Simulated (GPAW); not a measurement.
Runs of GPAW 26.7.0 on InP. It takes space group F-43m (No. 216, cubic). The conventional cell has a = 5.861 Å, b = 5.861 Å, c = 5.861 Å, α = 90.00°, β = 90.00°, γ = 90.00°. In (site symmetry -43m) has 4 P at 2.54 Å as nearest neighbours. P (site symmetry -43m) is surrounded by 4 In at 2.54 Å. 

| task | level | potentials or basis | cell | smearing | optimizer | fmax | max steps | target pressure | convergence | gap on the mesh (eV) | pressure (GPa) | relaxed volume (Å³/atom) |
| --- | --- | --- | --- | --- | --- | --- | --- | --- | --- | --- | --- | --- |
| relaxation of cell and atoms | revPBE+D3(BJ) | the program's PAW data sets (release 1.2.1) made for this functional, pw | relaxed to -2 GPa | fermi-dirac 0.05 eV | FIRE | 0.01 eV/Å | 100 | -2 GPa | density=1e-05 forces=0.0001 | (b) | -2.1 | - |
| relaxation of cell and atoms | BLYP | PAW data sets generated in the run's folder for this functional, pw | relaxed | fermi-dirac 0.05 eV | LBFGS | 0.05 eV/Å | 40 | - | density=1e-05 forces=0.0001 | (c) | 0.1 | 27.83 |
| relaxation of cell and atoms | RPBE+D4 | the program's PAW data sets (release 1.2.1) made for this functional, pw | relaxed to 5 GPa | fermi-dirac 0.05 eV | BFGS | 0.01 eV/Å | 100 | 5 GPa | density=1e-05 forces=0.0001 | 1.15 | 5.0 | - |
| relaxation of cell and atoms | revPBE+D4 | the program's PAW data sets (release 1.2.1) made for this functional, pw | relaxed | fermi-dirac 0.05 eV | FIRE | 0.01 eV/Å | 60 | - | density=1e-05 forces=0.0001 | (a) | -0.1 | 25.36 |
| single point | PBEsol | PAW data sets generated in the run's folder for this functional, pw | as given | gaussian 0.02 eV | - | - | - | - | - | 0.61 | 0.4 | - |

Alike in all rows: no spin polarisation; k mesh 8 × 8 × 8; cutoff (eV) 600.

Q: Estimate the missing entries.

A: (a) 0.77; (b) 0.62; (c) none.

Caveats: the real-space grid changes only in steps as the cell moves (some runs); spin-orbit coupling is left out, which moves the levels of the heavy elements (some runs); the volume moved by +11 % from the deposited cell, more than functionals usually miss (some runs).

A k mesh can miss the band edges, and the runs leave out spin-orbit coupling on In.

Runs at the PBE level aren't shown here.

Wall time of the runs with 2 atoms in the input: PBEsol single point, 19 s; BLYP cell relaxation, 60 s; RPBE+D4 cell relaxation, 2 min; revPBE+D3(BJ) cell relaxation, 2.4 min; revPBE+D4 cell relaxation, 3.8 min. They ran on one thread of Arm Neoverse V1. This isn't a like-for-like benchmark. The hosts were shared with other jobs.
